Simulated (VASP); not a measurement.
**WS2: phonons with LDA**

The system is WS2, a slab with vacuum.

```
CELL_PARAMETERS angstrom
3.12896 0.00000 0.00000
-1.56448 2.70976 0.00000
0.00000 0.00000 27.37500
ATOMIC_POSITIONS crystal
S 0.33333 0.66667 0.33177
S 0.33333 0.66667 0.44593
S 0.66667 0.33333 0.55407
S 0.66667 0.33333 0.66823
W 0.66667 0.33333 0.38880
W 0.33333 0.66667 0.61120
```

```json
{"Program": "VASP 6.6.1", "Task": "phonons", "Functional": "LDA", "Potentials or basis": "VASP PAW LDA potentials, release 64 (S, W_sv)", "Cutoff": "600 eV", "k mesh": "12 × 12 × 1", "Occupations": "gaussian, width 0.03 eV", "Spin": "no spin polarisation", "By perturbation theory": "no", "Further INCAR settings": "ALGO = Normal; EDIFF = 1e-08; IBRION = 6; POTIM = 0.015; NSW = 1"}
```

```
Highest phonon frequency at Γ, LO-TO splitting left out : 441 cm⁻¹
```

Phonon frequencies in cm⁻¹ (negative: imaginary):
| q point | frequencies |
| --- | --- |
| (0.000, 0.000, 0.000) | 0 0 0 20 20 31 298 298 299 299 359 359 359 359 419 421 440 441 |

Wall time 17 min on 4 MPI ranks on Intel(R) Xeon(R) 6975P-C (Granite Rapids), with other jobs on the host, peak memory 1.1 GiB a rank.

Spin-orbit coupling is left out, which matters for the levels of W.
